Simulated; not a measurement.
**BaAu$_{2}$: enthalpy against pressure**

BaAu$_{2}$, P6/mmm, a = 4.880 Å, c = 4.236 Å. The structure is a COD entry; whether it is the stable form wasn't checked. The program: PBE, PAW, 420 eV, Γ-centred 12×12×10 mesh on 3 atoms, Gaussian smearing 0.10 eV; no spin polarisation. Cell and atoms are relaxed at each pressure, and no other structure is tried, so the rows at high pressure may lie past a change of phase. y is the enthalpy over the state at zero pressure; there V0 = 29.115 Å³/atom. The pressures are the targets, met within 0.04 GPa.

| P (GPa) | y (eV/atom) |
| --- | --- |
| -3.0 | -0.5678 |
| 0.0 | 0.0000 |
| 3.0 | 0.5264 |
| 8.0 | 1.3380 |
| 15.0 | 2.3737 |
| 30.0 | ? |
| 60.0 | 7.8054 |

Fit y = c1 P + c2 P² + c3 P³ to the other rows, say what c1 and c2 mean, and predict the missing value.

Least squares on the rows shown. y = 0.18141 P − 0.0017900 P² + 1.5578×10⁻⁵ P³. Since dH/dP = V, c1 is V0: 0.18141 eV/GPa × 160.2 = 29.062 Å³ against 29.115; c2 = −V0/(2B0) gives B0 = 51 GPa, where a Birch–Murnaghan fit to the volumes of the same runs (not shown) gives 40 GPa: a cubic over this range folds the higher terms into c2. Above P = −c2/(3 c3) = 38 GPa the cubic's slope, the volume, would rise with pressure, so the form fails there. At P = 30.0 the fit asked for gives 4.2519 eV/atom. The run gave 4.3452 eV/atom, so the fit is 0.0933 eV/atom too low, 1.1 % of the span of the series, against an rms of 0.0046 eV/atom on the fitted rows. With a term in P⁴ added, a fit to the same known rows predicts 4.4258 eV/atom, which misses by about as much or more on the other side: the known rows don't fix the higher terms.

The mesh isn't the same in all rows (12×12×10, 12×12×12, 12×12×14). Spin–orbit coupling is left out, which can shift energies with elements as heavy as these.

Timing: 7 of the runs behind this (inputs of 3 atoms) needed 63 to 77 s of wall time each (median 68 s), on one thread of AMD EPYC 7B13 (Zen 3), where recorded. For example: PBE cell relaxation, 77 s. Launch command of the longest: `dft run input.yaml --threads 1 --pin off --max-ram 3072MiB --backend cpu --events-out ev --progress --plain --runs-dir out`. Some hosts were shared, and the program was a development build.
